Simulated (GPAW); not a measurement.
Runs of GPAW 26.7.0 on MgB2. It takes space group P6/mmm (No. 191, hexagonal). Conventional cell: a = 3.085 Å, b = 3.085 Å, c = 3.523 Å, α = 90.00°, β = 90.00°, γ = 120.00°. Mg (site symmetry 6/mmm) has 12 B at 2.51 Å as nearest neighbours. B (site symmetry -6m2) is surrounded by 3 B at 1.78 Å. 

```csv
level,gap on the mesh (eV),pressure (GPa),relaxed volume (Å³/atom)
PBEsol,none,0.0,(a)
PBEsol+D3(BJ),none,-0.2,9.23
PBEsol+D4,none,-0.1,9.34
PBEsol+D3,none,-0.1,(b)
PBEsol+D3(BJ)+ATM,none,-0.1,9.28
```

Alike in all rows: task relaxation of cell and atoms; potentials or basis PAW data sets generated in the run's folder for this functional, pw; no spin polarisation; cell relaxed; k mesh 7 × 7 × 6; cutoff (eV) 800; smearing fermi-dirac 0.05 eV.

Q: Fill in the values left out.

A: (a) 9.48; (b) 9.29.

Caveats: the real-space grid changes only in steps as the cell moves; pairwise dispersion overbinds metals, which lowers pressure and volume (some runs).

A gap of «none» marks a metal or a gap under the smearing width.

Cost: 5 timed runs behind this (inputs of 3 atoms) took 85 s to 4.8 min of wall time each (median 2.5 min), on one thread of Intel Xeon at 2.5 GHz (Skylake/Cascade Lake). Of these: PBEsol cell relaxation, 85 s; PBEsol+D4 cell relaxation, 4.8 min. Each time covers all that its run computed. The hosts were shared, so the times are rough.
